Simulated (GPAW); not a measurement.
# TePb (Fm-3m) in GPAW: notebook

One crystal, TePb, is run at these levels: revPBE+D4, BLYP+D3(BJ), BLYP+D4; tasks: relaxation of cell and atoms.

All numbers are computed with GPAW 26.7.0; they aren't measurements. Logs are shortened: lines on timing, memory, paths and dates and some standing lists are left out, and cuts for length are marked. The log counts tension as positive stress, the text compression.

### 1 The crystal as given

The structure is cubic, space group Fm-3m (No. 225). The conventional cell has a = 6.462 Å, b = 6.462 Å, c = 6.462 Å, α = 90.00°, β = 90.00°, γ = 90.00°. Pb (site symmetry m-3m) has 6 Te at 3.23 Å as nearest neighbours. Around Te (site symmetry m-3m) lie 6 Pb at 3.23 Å.

### 2 Relaxation of cell and atoms, revPBE+D4, target pressure 20 GPa, at which the enthalpy is minimised

The input, run.py:

```python
from ase.calculators.mixing import SumCalculator
from ase.filters import FrechetCellFilter
from ase.io import read, write
from ase.optimize import LBFGS
from ase.units import GPa
from dftd4.ase import DFTD4
from gpaw import GPAW, PW

atoms = read('TePb.xyz')

calc = GPAW(mode=PW(600),
            xc='revPBE',
            kpts={'size': (7, 7, 7), 'gamma': True},
            occupations={'name': 'fermi-dirac', 'width': 0.05},
            nbands=19,
            convergence={'density': 1e-05, 'forces': 0.0001},
            maxiter=150,
            txt='gpaw.txt')
atoms.calc = SumCalculator([calc, DFTD4(method='revpbe')])
opt = LBFGS(FrechetCellFilter(atoms, scalar_pressure=20 * GPa), trajectory='relax.traj', logfile='-')
done = opt.run(fmax=0.02, steps=40)
calc.write('gs.gpw')
write('result.traj', atoms)
print('Converged:', done)
print('Cell:', atoms.cell.cellpar().round(4))
print('Volume:', round(atoms.get_volume(), 4))
print(atoms.get_scaled_positions().round(5))
```

The input, TePb.xyz:

```xyz
2
Lattice="0.0000000000 3.2310000000 3.2310000000 3.2310000000 0.0000000000 3.2310000000 3.2310000000 3.2310000000 0.0000000000" Properties=species:S:1:pos:R:3 pbc="T T T"
Pb     0.0000000000      0.0000000000      0.0000000000
Te     3.2310000000      3.2310000000      3.2310000000
```

Potentials or basis: the program's PAW data sets (release 1.2.1) made for this functional, pw.

Launch:

```console
$ OMP_NUM_THREADS=1 python run.py
```

gpaw.txt:

```text
__  _  _
 | _ |_)|_||  |
 |__||  | ||/\| - 26.7.0

Input parameters:
  mode=PW(ecut=600.0),
  convergence={'density': 1e-05, 'forces': 0.0001},
  kpts=MonkhorstPack(size=(7, 7, 7), gamma=True),
  maxiter=150,
  nbands=19,
  occupations=Occupations(name='fermi-dirac', width=0.05),
  xc=XC(name='revPBE')

Diagonalizing LCAO Hamiltonian
Converting LCAO to pw mode

                 Te

       Pb

Atoms  # Å, Bohr magnetons
|   | symbol |        x |        y |        z |    initial magnetic moments |
|---|--------|----------|----------|----------|-----------------------------|
| 0 |     Pb | 0.000000 | 0.000000 | 0.000000 | ( 0.0000,  0.0000,  0.0000) |
| 1 |     Te | 3.231000 | 3.231000 | 3.231000 | ( 0.0000,  0.0000,  0.0000) |

Unit cell  # Å
| periodic |        x |        y |        z |  lengths |    angles |
|----------|----------|----------|----------|----------|-----------|
|      yes | 0.000000 | 3.231000 | 3.231000 | 4.569324 | 60.000000 |
|      yes | 3.231000 | 0.000000 | 3.231000 | 4.569324 | 60.000000 |
|      yes | 3.231000 | 3.231000 | 0.000000 | 4.569324 | 60.000000 |

Number of symmetries: 48
Symmetry operations  # r_c * U_cc + t_c -> r_c
|    | kind |            matrix            |
|----|------|------------------------------|
|  0 |  σ   |  1, 0, 0,  1, 0,-1,  1,-1, 0 |
|  1 |  C2  |  1, 0, 0,  1,-1, 0,  1, 0,-1 |
|  2 |  E   |  1, 0, 0,  0, 1, 0,  0, 0, 1 |
|  3 |  σ   |  1, 0, 0,  0, 0, 1,  0, 1, 0 |
|  4 |  C4  |  1, 0,-1,  1, 0, 0,  1,-1, 0 |
|  5 |  S6  |  1, 0,-1,  1,-1, 0,  1, 0, 0 |
|  6 |  σ   |  1, 0,-1,  0, 1,-1,  0, 0,-1 |
|  7 |  C3  |  1, 0,-1,  0, 0,-1,  0, 1,-1 |
|  8 |  S6  |  1,-1, 0,  1, 0, 0,  1, 0,-1 |
|  9 |  C4  |  1,-1, 0,  1, 0,-1,  1, 0, 0 |
| 10 |  C3  |  1,-1, 0,  0,-1, 1,  0,-1, 0 |
| 11 |  σ   |  1,-1, 0,  0,-1, 0,  0,-1, 1 |
| 12 |  σ   |  0, 1, 0,  1, 0, 0,  0, 0, 1 |
| 13 |  C4  |  0, 1, 0,  0, 1,-1, -1, 1, 0 |
| 14 |  C3  |  0, 1, 0,  0, 0, 1,  1, 0, 0 |
| 15 |  S6  |  0, 1, 0, -1, 1, 0,  0, 1,-1 |
| 16 |  C2  |  0, 1,-1,  1, 0,-1,  0, 0,-1 |
| 17 |  σ   |  0, 1,-1,  0, 1, 0, -1, 1, 0 |
| 18 |  S4  |  0, 1,-1,  0, 0,-1,  1, 0,-1 |
| 19 |  C4  |  0, 1,-1, -1, 1, 0,  0, 1, 0 |
| 20 |  C3  |  0, 0, 1,  1, 0, 0,  0, 1, 0 |
| 21 |  σ   |  0, 0, 1,  0, 1, 0,  1, 0, 0 |
| 22 |  S6  |  0, 0, 1,  0,-1, 1, -1, 0, 1 |
| 23 |  C4  |  0, 0, 1, -1, 0, 1,  0,-1, 1 |
| 24 |  S4  |  0, 0,-1,  1, 0,-1,  0, 1,-1 |
| 25 |  C3  |  0, 0,-1,  0, 1,-1,  1, 0,-1 |
| 26 |  C2  |  0, 0,-1,  0,-1, 0, -1, 0, 0 |
| 27 |  S6  |  0, 0,-1, -1, 0, 0,  0,-1, 0 |
| 28 |  S4  |  0,-1, 1,  1,-1, 0,  0,-1, 0 |
| 29 |  C4  |  0,-1, 1,  0, 0, 1, -1, 0, 1 |
| 30 |  C2  |  0,-1, 1,  0,-1, 0,  1,-1, 0 |
| 31 |  σ   |  0,-1, 1, -1, 0, 1,  0, 0, 1 |
| 32 |  C3  |  0,-1, 0,  1,-1, 0,  0,-1, 1 |
| 33 |  S6  |  0,-1, 0,  0, 0,-1, -1, 0, 0 |
[... 238 lines left out ...]
|      yes | 3.134812 | 0.000000 | 3.134812 | 4.433294 | 59.999992 |
|      yes | 3.134812 | 3.134812 | 0.000000 | 4.433294 | 59.999992 |
[... 213 lines left out ...]
Stress tensor  # eV/Ang^3
|         x |         y |         z |
|-----------|-----------|-----------|
| -0.051191 | -0.000000 | -0.000000 |
| -0.000000 | -0.051191 | -0.000000 |
| -0.000000 | -0.000000 | -0.051191 |

Forces  # eV/Ang
|        x |        y |        z |
|----------|----------|----------|
| -0.00000 |  0.00000 | -0.00000 |  # Pb   0
|  0.00000 | -0.00000 |  0.00000 |  # Te   1

Interpolating wave functions to new cell

                Te

       Pb

Atoms  # Å, Bohr magnetons
|   | symbol |         x |         y |         z |    initial magnetic moments |
|---|--------|-----------|-----------|-----------|-----------------------------|
| 0 |     Pb | -0.000000 | -0.000000 | -0.000000 | ( 0.0000,  0.0000,  0.0000) |
| 1 |     Te |  2.919611 |  2.919611 |  2.919611 | ( 0.0000,  0.0000,  0.0000) |

Unit cell  # Å
| periodic |        x |        y |        z |  lengths |    angles |
|----------|----------|----------|----------|----------|-----------|
|      yes | 0.000001 | 2.919611 | 2.919611 | 4.128953 | 59.999971 |
|      yes | 2.919611 | 0.000001 | 2.919611 | 4.128953 | 59.999971 |
|      yes | 2.919611 | 2.919611 | 0.000001 | 4.128953 | 59.999971 |
[... 215 lines left out ...]
Stress tensor  # eV/Ang^3
|         x |         y |         z |
|-----------|-----------|-----------|
| -0.191694 | -0.000000 | -0.000000 |
| -0.000000 | -0.191694 | -0.000000 |
| -0.000000 | -0.000000 | -0.191694 |

Forces  # eV/Ang
|        x |       y |        z |
|----------|---------|----------|
| -0.00000 | 0.00000 |  0.00000 |  # Pb   0
|  0.00000 | 0.00000 | -0.00000 |  # Te   1

Interpolating wave functions to new cell

                Te

       Pb

Atoms  # Å, Bohr magnetons
|   | symbol |        x |         y |         z |    initial magnetic moments |
|---|--------|----------|-----------|-----------|-----------------------------|
| 0 |     Pb | 0.000000 | -0.000000 | -0.000000 | ( 0.0000,  0.0000,  0.0000) |
| 1 |     Te | 2.964885 |  2.964885 |  2.964885 | ( 0.0000,  0.0000,  0.0000) |

Unit cell  # Å
| periodic |        x |        y |        z |  lengths |    angles |
|----------|----------|----------|----------|----------|-----------|
|      yes | 0.000001 | 2.964885 | 2.964885 | 4.192980 | 59.999971 |
|      yes | 2.964885 | 0.000001 | 2.964885 | 4.192980 | 59.999971 |
|      yes | 2.964885 | 2.964885 | 0.000001 | 4.192980 | 59.999971 |
[... 213 lines left out ...]
Stress tensor  # eV/Ang^3
|         x |         y |         z |
|-----------|-----------|-----------|
| -0.151496 | -0.000000 | -0.000000 |
| -0.000000 | -0.151496 | -0.000000 |
| -0.000000 | -0.000000 | -0.151496 |

Forces  # eV/Ang
|       x |       y |        z |
|---------|---------|----------|
| 0.00000 | 0.00000 | -0.00000 |  # Pb   0
| 0.00000 | 0.00000 |  0.00000 |  # Te   1

Interpolating wave functions to new cell

                Te

       Pb

Atoms  # Å, Bohr magnetons
|   | symbol |        x |         y |         z |    initial magnetic moments |
|---|--------|----------|-----------|-----------|-----------------------------|
| 0 |     Pb | 0.000000 | -0.000000 | -0.000000 | ( 0.0000,  0.0000,  0.0000) |
| 1 |     Te | 2.959141 |  2.959141 |  2.959141 | ( 0.0000,  0.0000,  0.0000) |

Unit cell  # Å
| periodic |        x |        y |        z |  lengths |    angles |
|----------|----------|----------|----------|----------|-----------|
|      yes | 0.000002 | 2.959140 | 2.959140 | 4.184856 | 59.999965 |
|      yes | 2.959140 | 0.000002 | 2.959140 | 4.184856 | 59.999965 |
|      yes | 2.959140 | 2.959140 | 0.000002 | 4.184856 | 59.999965 |
[... 211 lines left out ...]
Stress tensor  # eV/Ang^3
|         x |         y |         z |
|-----------|-----------|-----------|
| -0.156201 | -0.000000 | -0.000000 |
| -0.000000 | -0.156201 | -0.000000 |
| -0.000000 | -0.000000 | -0.156201 |

Forces  # eV/Ang
|       x |       y |       z |
|---------|---------|---------|
| 0.00000 | 0.00000 | 0.00000 |  # Pb   0
| 0.00000 | 0.00000 | 0.00000 |  # Te   1

# Writing to gs.gpw (mode='')
```

stdout:

```text
Step          Energy          fmax
LBFGS:    0       -0.063704        4.231136
LBFGS:    1       -0.719206        2.969314
LBFGS:    2       -1.224233        0.819849
LBFGS:    3       -1.256159        0.118227
LBFGS:    4       -1.256833        0.004254
Converged: True
Cell: [ 4.1849  4.1849  4.1849 60.     60.     60.    ]
Volume: 51.8235
[[0.  0.  0. ]
 [0.5 0.5 0.5]]
```

Wall time 2.4 min (1 thread of Arm Neoverse V1, shared host); peak memory 0.25 GiB.

What came out:

| Quantity | Value |
| --- | --- |
| Free energy | -7.7260 eV |
| Relaxed volume | 25.91 Å³/atom |
| Relaxed cell | a = 4.185 Å, b = 4.185 Å, c = 4.185 Å, α = 60.00°, β = 60.00°, γ = 60.00° |
| Space group after relaxing (to 0.05 Å) | Fm-3m (No. 225) |
| Energy change on relaxing (the enthalpy is what falls) | +379.3 meV/atom |
| Ionic steps | 5 |
| Pressure after relaxing | 20.0 GPa |
| Dispersion energy per atom | -0.845 eV |

The path:
| step | energy change (eV) | largest force (eV/Å) | pressure (GPa) | volume (Å³) |
| --- | --- | --- | --- | --- |
| 1 | 0.0000 | 0.0000 | -0.10 | 67.46 |
| 2 | 0.0744 | 0.0000 | 4.56 | 61.61 |
| 3 | 1.0471 | 0.0000 | 25.28 | 49.77 |
| 4 | 0.7216 | 0.0000 | 19.27 | 52.13 |
| 5 | 0.7587 | 0.0000 | 19.97 | 51.82 |

Final structure:
```xyz
2
Lattice="0.0000 2.9591 2.9591 2.9591 0.0000 2.9591 2.9591 2.9591 0.0000" Properties=species:S:1:pos:R:3 pbc="T T T"
Pb    0.0000    0.0000    0.0000
Te    2.9591    2.9591    2.9591
```

Caveat: this odd mesh misses L, where the gap lies, so gap, dielectric constants and Born charges aren't listed; the real-space grid changes only in steps as the cell moves; the volume moved by over 15 % at a fixed basis, so the end points are rough. Spin-orbit coupling is left out, which matters for the levels of Pb, Te.

### 3 Relaxation of cell and atoms, BLYP+D3(BJ)

The input, run.py:

```python
from ase.calculators.mixing import SumCalculator
from ase.filters import FrechetCellFilter
from ase.io import read, write
from ase.optimize import FIRE
from dftd3.ase import DFTD3
from gpaw import GPAW, PW, setup_paths

setup_paths.insert(0, '.')

atoms = read('TePb.xyz')

calc = GPAW(mode=PW(600),
            xc='BLYP',
            kpts={'size': (7, 7, 7), 'gamma': True},
            occupations={'name': 'fermi-dirac', 'width': 0.05},
            nbands=19,
            convergence={'density': 1e-05, 'forces': 0.0001},
            eigensolver='davidson',
            maxiter=150,
            txt='gpaw.txt')
atoms.calc = SumCalculator([calc, DFTD3(method='blyp', damping='d3bj')])
opt = FIRE(FrechetCellFilter(atoms), trajectory='relax.traj', logfile='-')
done = opt.run(fmax=0.02, steps=100)
calc.write('gs.gpw')
write('result.traj', atoms)
print('Converged:', done)
print('Cell:', atoms.cell.cellpar().round(4))
print('Volume:', round(atoms.get_volume(), 4))
print(atoms.get_scaled_positions().round(5))
```

TePb.xyz is that of step 2.

Potentials or basis: PAW data sets generated in the run's folder for this functional, pw.

Launch:

```console
$ gpaw-setup -f BLYP Pb Te
$ OMP_NUM_THREADS=1 python run.py
```

Wall time 66 s (1 thread of Arm Neoverse V1, shared host); peak memory 0.21 GiB.

Results (log left out):

```
Free energy                            : -8.4707 eV
Relaxed volume                         : 33.89 Å³/atom
Relaxed cell                           : a = 4.577 Å, b = 4.577 Å, c = 4.577 Å, α = 60.00°, β = 60.00°, γ = 60.00°
Space group after relaxing (to 0.05 Å) : Fm-3m (No. 225)
Energy gained by relaxing              : 0.2 meV/atom
Ionic steps                            : 4
Pressure after relaxing                : 0.1 GPa
Dispersion energy per atom             : -0.956 eV
```

The path:
| step | energy change (eV) | largest force (eV/Å) | pressure (GPa) | volume (Å³) |
| --- | --- | --- | --- | --- |
| 1 | 0.0000 | 0.0000 | 0.28 | 67.46 |
| 2 | -0.0001 | 0.0000 | 0.25 | 67.52 |
| 3 | -0.0003 | 0.0000 | 0.17 | 67.63 |
| 4 | -0.0004 | 0.0000 | 0.08 | 67.78 |

Final structure:
```cif
data_structure
_symmetry_space_group_name_H-M 'P 1'
_symmetry_Int_Tables_number 1
_cell_length_a 4.5766
_cell_length_b 4.5766
_cell_length_c 4.5766
_cell_angle_alpha 60.000
_cell_angle_beta 60.000
_cell_angle_gamma 60.000
_cell_volume 67.78
loop_
_atom_site_label
_atom_site_type_symbol
_atom_site_fract_x
_atom_site_fract_y
_atom_site_fract_z
_atom_site_occupancy
Pb1 Pb 0.00000 0.00000 0.00000 1
Te1 Te 0.50000 0.50000 0.50000 1
```

Levels at points of the mesh, in eV from the Fermi level:
```tsv
k point	band 7	band 8	band 9	band 10	band 11	band 12	band 13	band 14
(0.00, 0.00, 0.00)	-6.18	-1.81	-1.81	-1.81	3.51	3.51	3.51	5.61
```

Caveat: this odd mesh misses L, where the gap lies, so gap, dielectric constants and Born charges aren't listed; the real-space grid changes only in steps as the cell moves. The run has no spin-orbit coupling, so splittings on Pb, Te are missing.

### 4 Relaxation of cell and atoms, BLYP+D4, target pressure 1 GPa, at which the enthalpy is minimised

Edit run.py of step 3 so:

```diff
@@ -3,4 +3,5 @@
 from ase.io import read, write
-from ase.optimize import FIRE
-from dftd3.ase import DFTD3
+from ase.optimize import BFGS
+from ase.units import GPa
+from dftd4.ase import DFTD4
 from gpaw import GPAW, PW, setup_paths
@@ -9,3 +10,3 @@
 
-atoms = read('TePb.xyz')
+atoms = read('POSCAR')
 
@@ -20,4 +21,4 @@
             txt='gpaw.txt')
-atoms.calc = SumCalculator([calc, DFTD3(method='blyp', damping='d3bj')])
-opt = FIRE(FrechetCellFilter(atoms), trajectory='relax.traj', logfile='-')
+atoms.calc = SumCalculator([calc, DFTD4(method='blyp')])
+opt = BFGS(FrechetCellFilter(atoms, scalar_pressure=1 * GPa), trajectory='relax.traj', logfile='-')
 done = opt.run(fmax=0.02, steps=100)
```

The input, POSCAR:

```
TePb
1.0
    0.0000000000      3.2310000000      3.2310000000
    3.2310000000      0.0000000000      3.2310000000
    3.2310000000      3.2310000000      0.0000000000
Pb Te
1 1
Direct
    0.0000000000      0.0000000000      0.0000000000
    0.5000000000      0.5000000000      0.5000000000
```

Potentials or basis: PAW data sets generated in the run's folder for this functional, pw.

Launch:

```console
$ gpaw-setup -f BLYP Pb Te
$ OMP_NUM_THREADS=1 python run.py
```

gpaw.txt:

```text
__  _  _
 | _ |_)|_||  |
 |__||  | ||/\| - 26.7.0

Input parameters:
  mode=PW(ecut=600.0),
  convergence={'density': 1e-05, 'forces': 0.0001},
  eigensolver=Davidson(niter=2),
  kpts=MonkhorstPack(size=(7, 7, 7), gamma=True),
  maxiter=150,
  nbands=19,
  occupations=Occupations(name='fermi-dirac', width=0.05),
  xc=XC(name='BLYP')

Diagonalizing LCAO Hamiltonian
Converting LCAO to pw mode

                 Te

       Pb

Atoms  # Å, Bohr magnetons
|   | symbol |        x |        y |        z |    initial magnetic moments |
|---|--------|----------|----------|----------|-----------------------------|
| 0 |     Pb | 0.000000 | 0.000000 | 0.000000 | ( 0.0000,  0.0000,  0.0000) |
| 1 |     Te | 3.231000 | 3.231000 | 3.231000 | ( 0.0000,  0.0000,  0.0000) |
[... 10 lines left out ...]
|    | kind |            matrix            |
|----|------|------------------------------|
[... 507 lines left out ...]
|   | symbol |        x |        y |        z |    initial magnetic moments |
|---|--------|----------|----------|----------|-----------------------------|
| 0 |     Pb | 0.000000 | 0.000000 | 0.000000 | ( 0.0000,  0.0000,  0.0000) |
| 1 |     Te | 3.238070 | 3.238070 | 3.238070 | ( 0.0000,  0.0000,  0.0000) |
[... 158 lines left out ...]
SCF iterations
|iter     | |      energy | eigst |  dens |force |
|---------|-|-------------|-------|-------|------|
|iter:   1| |   -6.564939 |       |       |      |
|iter:   2| |   -6.564620 | -4.47 | -2.38 |      |
|iter:   3| |   -6.562788c| -3.65 | -2.41 |      |
|iter:   4| |   -6.562700c| -5.20 | -3.02 |      |
|iter:   5| |   -6.562712c| -5.14 | -3.37 |      |
|iter:   6| |   -6.562716c| -5.83 | -3.88 |      |
|iter:   7| |   -6.562717c| -6.51 | -4.47 |      |
|iter:   8| |   -6.562717c| -6.96 | -4.90 |      |
|iter:   9| |   -6.562717c| -8.02c| -5.46c|      |
|iter:  10| |   -6.562717c| -8.07c| -5.78c|-22.64c|
[... 42 lines left out ...]
Gap: 1.077 eV
Transition (v -> c):
  (s=0, k=43, n=9, [0.43, 0.43, 0.43]) -> (s=0, k=25, n=10, [0.43, 0.00, 0.00])
Direct/indirect transitions are different
Direct gap: 1.077 eV
Transition at: (s=0, k=25, n=9, [0.43, 0.00, 0.00])

Stress tensor  # eV/Ang^3
|         x |         y |         z |
|-----------|-----------|-----------|
| -0.029392 |  0.000000 |  0.000000 |
|  0.000000 | -0.029392 |  0.000000 |
|  0.000000 |  0.000000 | -0.029392 |

Forces  # eV/Ang
|       x |       y |       z |
|---------|---------|---------|
| 0.00000 | 0.00000 | 0.00000 |  # Pb   0
| 0.00000 | 0.00000 | 0.00000 |  # Te   1

# Writing to gs.gpw (mode='')
```

It took 92 s on 1 thread of Arm Neoverse V1, shared host; peak memory 0.24 GiB.

What came out:

- Free energy: -8.1831 eV
- Relaxed volume: 33.95 Å³/atom
- Relaxed cell: a = 4.579 Å, b = 4.579 Å, c = 4.579 Å, α = 60.00°, β = 60.00°, γ = 60.00°
- Space group after relaxing (to 0.05 Å): Fm-3m (No. 225)
- Energy change on relaxing (the enthalpy is what falls): -1.6 meV/atom
- Ionic steps: 3
- Pressure after relaxing: 1.0 GPa
- Dispersion energy per atom: -0.810 eV

Step by step:
| step | energy change (eV) | largest force (eV/Å) | pressure (GPa) | volume (Å³) |
| --- | --- | --- | --- | --- |
| 1 | 0.0000 | 0.0000 | 1.28 | 67.46 |
| 2 | -0.0007 | 0.0000 | 1.23 | 67.54 |
| 3 | -0.0032 | 0.0000 | 1.01 | 67.90 |

Final structure:
```xyz
2
Lattice="0.0000 3.2381 3.2381 3.2381 0.0000 3.2381 3.2381 3.2381 0.0000" Properties=species:S:1:pos:R:3 pbc="T T T"
Pb    0.0000    0.0000    0.0000
Te    3.2381    3.2381    3.2381
```

Caveat: this odd mesh misses L, where the gap lies, so gap, dielectric constants and Born charges aren't listed; the real-space grid changes only in steps as the cell moves.

### 5 Overview

```csv
level,potentials or basis,cell,optimizer,max steps,target pressure,eigensolver,pressure (GPa)
revPBE+D4,"the program's PAW data sets (release 1.2.1) made for this functional, pw",relaxed to 20 GPa,LBFGS,40,20 GPa,-,20.0
BLYP+D3(BJ),"PAW data sets generated in the run's folder for this functional, pw",relaxed,FIRE,100,-,davidson,0.1
BLYP+D4,"PAW data sets generated in the run's folder for this functional, pw",relaxed to 1 GPa,BFGS,100,1 GPa,davidson,1.0
```

Alike in all rows: task relaxation of cell and atoms; no spin polarisation; k mesh 7 × 7 × 7; cutoff (eV) 600; smearing fermi-dirac 0.05 eV.

Caveats: the real-space grid changes only in steps as the cell moves; the volume moved by over 15 % at a fixed basis, so the end points are rough (some runs).

Total energies depend on the potentials used, so only differences within one code and one set of settings carry meaning.
